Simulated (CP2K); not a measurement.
TaSe2 under changes of volume

One of the cells (23.469 Å³/atom); the others are scaled copies at fixed shape and fractional positions:

```xyz
3
Lattice="3.5098 0.0000 0.0000 -1.7549 3.0396 0.0000 0.0000 0.0000 6.5996" Properties=species:S:1:pos:R:3 pbc="T T T"
Ta    0.0000    0.0000    0.0000
Se    0.0000    2.0264    1.6275
Se    1.7549    1.0132    4.9721
```

The cell is a database's computed one.

| Item | Value |
| --- | --- |
| Program | CP2K 2026.2 |
| Functional | PBE |
| Potentials or basis | POTENTIAL_UZH Ta GTH-PBE-q13, Se GTH-PBE-q6; TZVP-MOLOPT-PBE-GTH basis |
| Density cutoff | 6123 eV |
| k mesh | 9 × 9 × 4 |
| Occupations | fermi-dirac, width 0.05 eV |
| Spin | no spin polarisation |

```tsv
volume (Å³/atom)	energy over the lowest point (meV/atom)	pressure (GPa)	largest force (eV/Å)
22.061	44.00	8.8	1.273
22.531	22.37	6.1	0.920
23.000	8.30	3.6	0.593
23.469	1.07	1.4	0.289
23.939	0.00	-0.6	0.007
24.408	4.50	-2.4	0.254
24.878	?	?	?
```

Q: What does the run at 24.878 Å³/atom give?

A: Energy over the lowest point 14.03 meV/atom; pressure -4.0 GPa; largest force 0.497 eV/Å.

Worked out: A Birch-Murnaghan fit of order 3 (a polynomial in V^(-2/3)) to the other rows has its minimum at 23.79 Å³/atom with B0 = V·E''(V) = 100 GPa and B' = 4.1 at fixed shape and positions, which overstates the stiffness. It gives 14.08 meV/atom at 24.878 Å³/atom, against the run's 14.03, and -dE/dV = -4.1 GPa, against -4.0.

Energies are extrapolated to zero smearing.

Caveats: this functional lacks dispersion, which binds the layers, so the pressure and a relaxed spacing across them are unreliable; the basis of atomic orbitals isn't converged, which shifts pressures, moduli and gaps; forces of over 1 eV/Å show positions far from the minimum, so gaps and moduli don't describe the material at rest (some runs).

Timing: 7 timed runs behind this (PBE single point; inputs of 3 atoms) needed 33 to 46 s of wall time each (median 36 s), on one thread of Arm Neoverse V1. Launch command: `OMP_NUM_THREADS=1 cp2k.psmp -i tase2_eos.inp -o tase2_eos.out`. The hosts were shared with other jobs, which can slow a run.
